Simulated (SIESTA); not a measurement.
Crystal: Li3Sb.

```
CELL_PARAMETERS angstrom
0.00000 3.27246 3.27246
3.27246 0.00000 3.27246
3.27246 3.27246 0.00000
ATOMIC_POSITIONS crystal
Sb 0.00000 0.00000 0.00000
Li 0.25000 0.25000 0.25000
Li 0.75000 0.75000 0.75000
Li 0.50000 0.50000 0.50000
```

The cell comes from a database or a generator and needn't be the stable form of this composition.

Base run:

* Program: SIESTA 5.4.2
* Functional: LDA
* Potentials or basis: PseudoDojo 0.4 standard (LDA files)
* Basis: DZP (energy shift 0.003 Ry; two zetas on semicore shells)
* Grid cutoff: 800 Ry
* Energy shift: 0.003 Ry
* k mesh: 7 × 7 × 7
* Occupations: fermi-dirac, width 0.05 eV
* Spin: no spin polarisation

Its results: band gap on the k mesh 0.81 eV, indirect (least direct gap 2.22 eV); pressure -2.1 GPa.

Problem. The run is repeated on the same cell with these changes: functional from LDA to PBEsol; potentials or basis from PseudoDojo 0.4 standard (LDA files) to PseudoDojo 0.4 standard (PBEsol files). What comes out?

Solution. Band gap on the k mesh 0.78 eV, indirect (least direct gap 2.24 eV); pressure -0.4 GPa.

Caveats: spin-orbit coupling is left out, which moves the levels of the heavy elements; the mesh misses the band edges, which the band path finds closer together; the basis of atomic orbitals isn't converged, which shifts pressures, moduli and gaps.

Not every run made on this cell is shown here.

Wall-clock times with 4 atoms in the input: LDA band structure, 75 s; PBEsol band structure, 77 s. They ran on one thread of Arm Neoverse V2. Launch command: `siesta < Li3Sb.fdf > Li3Sb.out 2>&1`. This isn't a like-for-like benchmark. The hosts were shared with other jobs.
